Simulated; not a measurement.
**Y$_{2}$C: do energies and stresses tell the same story?**

The calculation used DFT r2SCAN, scalar-relativistic, plane waves, PAW.

Plane waves to 500 eV, a k mesh through Γ of 15×15×15 on the computed 3-atom cell and Gaussian smearing (0.10 eV); no spin polarisation.

Relaxed cell: R-3m, a = 3.618 Å, b = 3.618 Å, c = 18.393 Å, α = 90.00°, β = 90.00°, γ = 120.00°, 3 atoms in the primitive cell. Whether it is the stable form of this composition wasn't checked.

Energies at zero smearing and pressures from the stress tensor, at volumes with shape and atoms relaxed:
```
V (Å³/atom) E − E(first) (meV/atom) P (GPa)
     21.774                     0.00     4.50
     22.469                   -14.25     2.08
     23.164                   -18.70     0.01
     23.858                   -14.71    -1.79
     24.553                    -3.53    -3.31
```

Check P = −dE/dV between neighbouring volumes, and get the bulk modulus from the pressures alone.

With 1 eV/Å³ = 160.2 GPa:
```csv
middle V (Å³/atom),−ΔE/ΔV (GPa),mean P (GPa)
22.121,3.286,3.291
22.816,1.026,1.046
23.511,-0.921,-0.888
24.206,-2.577,-2.550
```

The two differ by 0.03 GPa at most. The mean of two end pressures misses the average over a step by about ΔV² P″/12, up to 0.04 GPa here; with that taken off 0.03 GPa remains, from the smearing term (the stress is the derivative of the free energy), the finite cutoff, the mesh or the relaxation's tolerance. Around V = 23.164 Å³/atom, the two neighbours give B = −V ΔP/ΔV = 23.164 × 3.87 / 1.390 = 64.5 GPa, against B0 = 64.5 GPa from the Birch–Murnaghan fit of the energies.

Cost: 6 runs of about 21 core-minutes in all, on Intel Xeon Platinum 8259CL (Skylake/Cascade Lake) (shared hosts).